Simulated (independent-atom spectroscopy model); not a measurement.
Peak areas are calculated for a homogeneous solid (computed cross sections, dipole angular factors, TPP-2M paths, tabulated binding energies of the elements, no chemical shifts). The TPP-2M gap parameter is set to 0, which shortens the paths if the solid is an insulator. Listed are full shells bound by more than 14 eV, with kinetic energy above 150 eV and area above 1 % of the strongest (a doublet is listed only if both partners pass the cuts on binding and kinetic energy, and then whole if its stronger partner passes 1 %); Auger lines and the 2s levels of N, O and F are left out, and shallow levels are bands in real solids. Conditions: photon energy 1486.7 eV, 54.7° between source and analyser; density 5.06 g/cm³.

**Question.** Which composition gives this spectrum?

| binding energy (eV) | relative intensity |
| --- | --- |
| 42.2 | 21.8 |
| 52.7 | 15.3 |
| 74.1 | 10.9 |
| 91.3 | 6.8 |
| 532.0 | 79.3 |
| 574.1 | 100.0 |
| 583.8 | 51.4 |
| 696.0 | 47.2 |
| 706.8 | 61.4 |
| 719.9 | 31.4 |
| 844.6 | 23.4 |

In this model the signal per atom, relative to the largest, is 0.814 for the peak at 574.1, 1.00 for the peak at 706.8, 0.323 for the peak at 532.0.

A. CrFeO₃
B. Cr₂Fe₂O₃
C. CrFe₂O₅
D. Cr₂FeO₄

**Answer.** D. Assignments: 42.2 Cr 3p, 52.7 Fe 3p, 74.1 Cr 3s, 91.3 Fe 3s, 532.0 O 1s, 574.1 Cr 2p3/2, 583.8 Cr 2p1/2, 696.0 Cr 2s, 706.8 Fe 2p3/2, 719.9 Fe 2p1/2, 844.6 Fe 2s. Intensity over signal per atom gives Cr 100.0/0.814 ≈ 120, Fe 61.4/1.00 ≈ 61, O 79.3/0.323 ≈ 250, in the ratio 2 : 1 : 4.
